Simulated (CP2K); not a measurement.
SiO2:

```
Si O
1.0
     5.28392    0.00000    0.00000
    -0.69844    5.23756    0.00000
    -0.69844   -0.79776    5.17645
Si O
3 6
Direct
  0.28433 0.50000 0.71567
  0.50000 0.71567 0.28433
  0.71567 0.28433 0.50000
  0.33352 0.66648 0.00000
  0.66648 0.00000 0.33352
  0.00000 0.33352 0.66648
  0.69051 0.50000 0.30949
  0.50000 0.30949 0.69051
  0.30949 0.69051 0.50000
```

The cell comes from a database or a generator and needn't be the stable form of this composition.

Program: CP2K 2026.2. Alike in all runs: task band structure; no spin polarisation; cell as given; k mesh 5 × 5 × 5.

Question: Order these runs on this cell by their band gap on the k mesh, lowest first.
A. level LDA; potentials or basis GTH_POTENTIALS Si GTH-PADE-q4, O GTH-PADE-q6; TZVP-MOLOPT-PBE-GTH basis; smearing fermi-dirac 0.05 eV; EPS_DEFAULT 1.0E-9; NGRIDS 5; points a segment of the path (NPOINTS) 6; bands added on the path 4; CUTOFF of the grids 600 Ry
B. level r2SCAN; potentials or basis POTENTIAL_UZH Si GTH-SCAN-q4, O GTH-SCAN-q6; TZVP-MOLOPT-SCAN-GTH basis; smearing fermi-dirac 0.05 eV; EPS_DEFAULT 1.0E-10; NGRIDS 5; points a segment of the path (NPOINTS) 8; bands added on the path 2; CUTOFF of the grids 850 Ry
C. level TB-mBJ; potentials or basis POTENTIAL_UZH Si GTH-PBE-q4, O GTH-PBE-q6; TZVP-MOLOPT-PBE-GTH basis; smearing fermi-dirac 0.01 eV; EPS_DEFAULT 1.0E-9; NGRIDS 4; points a segment of the path (NPOINTS) 8; bands added on the path 4; CUTOFF of the grids 850 Ry

Answer: A (5.52 eV), B (6.33 eV), C (6.68 eV).

Caveats: the basis of atomic orbitals isn't converged, which shifts pressures, moduli and gaps; this is a model potential without an energy functional, so only levels have meaning (some runs).

Runs at the PBE level aren't shown here.

Wall times with 9 atoms in the input: LDA band structure, 37 s; r2SCAN band structure, 97 s; TB-mBJ band structure, 2.3 min. They ran on 3 MPI ranks of Intel Xeon Platinum 8488C (Sapphire Rapids). Launch command: `OMP_NUM_THREADS=1 mpirun -n 3 cp2k.psmp -i sio2_bands.inp -o sio2_bands.out`. This isn't a like-for-like benchmark. The hosts were shared with other jobs.
